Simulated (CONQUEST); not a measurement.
YN under changes of volume

One of the cells (14.790 Å³/atom); the others are scaled copies at fixed shape and fractional positions:

```xyz
4
Lattice="3.4714 0.0000 0.0000 0.0000 3.4714 0.0000 0.0000 0.0000 4.9093" Properties=species:S:1:pos:R:3 pbc="T T T"
Y     0.0000    0.0000    0.0000
Y     1.7357    1.7357    2.4546
N     0.0000    0.0000    2.4546
N     1.7357    1.7357    0.0000
```

```yaml
Program: CONQUEST 1.3
Functional: PBEsol
Potentials_or_basis: PseudoDojo NC PBEsol, DZP, grid of 36 × 36 × 60 points
k_mesh: 8 × 8 × 6
Occupations: fermi-dirac, width 0.05 eV
Spin: no spin polarisation
```

```tsv
volume (Å³/atom)	energy over the lowest point (meV/atom)	pressure (GPa)
13.630	23.37	10.1
14.500	0.00	-0.9
14.790	5.32	-4.7
15.080	?	?
15.370	31.62	-9.1
```

Question: What does the run at 15.080 Å³/atom give?

Answer: Energy over the lowest point 16.45 meV/atom; pressure -7.4 GPa.

Worked out: A Birch-Murnaghan fit of order 2 (a polynomial in V^(-2/3)) to the other rows has its minimum at 14.39 Å³/atom with B0 = V·E''(V) = 172 GPa. It gives 15.97 meV/atom at 15.080 Å³/atom, against the run's 16.45, and -dE/dV = -7.3 GPa, against -7.4.

Energies are extrapolated to zero smearing.

Caveats: the basis of atomic orbitals isn't converged, which shifts pressures, moduli and gaps; the run breaks the cell's symmetry a little.

Timing: 5 timed runs behind this (PBEsol equation of state) took 4 to 5.2 min of wall time each (median 4.5 min), on one thread of AMD EPYC 7R43 (Zen 3). Launch command: `OMP_NUM_THREADS=1 Conquest`. The hosts were shared with other jobs.
